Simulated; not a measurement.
# GaN: the effect of functional

GaN:

```xyz
2
Lattice="0.0000 2.1771 2.1771 2.1771 0.0000 2.1771 2.1771 2.1771 0.0000" Properties=species:S:1:pos:R:3 pbc="T T T"
Ga    0.0000    0.0000    0.0000
N     2.1771    2.1771    2.1771
```

Measurements of this composition are mostly on another form, of space group No. 186.

The cell isn't the ideal one: volume scaled by 1.06.

Alike in all runs:

- Program: an electronic-structure code
- Task: single point
- Potentials or basis: all-electron LAPW, scalar-relativistic
- Cutoff: 333 eV (chosen from the basis error)
- Basis error allowed: 0.001 eV/atom
- k mesh: 11 × 11 × 11
- Occupations: fermi-dirac, width 0.05 eV
- Spin: no spin polarisation

Question: One run gave: gap on the mesh none; pressure -22.4 GPa. Which functional did it use?
A. LDA
B. r2SCAN
C. PBEsol

Answer: A.

```tsv
functional	gap on the mesh (eV)	pressure (GPa)
LDA	none	-22.4
PBEsol	0.14	-17.4
r2SCAN	0.69	-18.7
```

Caveats: an odd mesh through Γ misses points on the zone boundary, where band edges often lie (some runs).

A gap of «none» marks a metal or a gap under the smearing width.

Runs at the PBE level aren't shown here.

Wall times with 2 atoms in the input: LDA single point, 10 s; PBEsol single point, 10 s; r2SCAN single point, 14 s. They ran on one thread of Arm Neoverse V1. Each time covers all that its run computed. The hosts were shared with other jobs. The program was a development build.
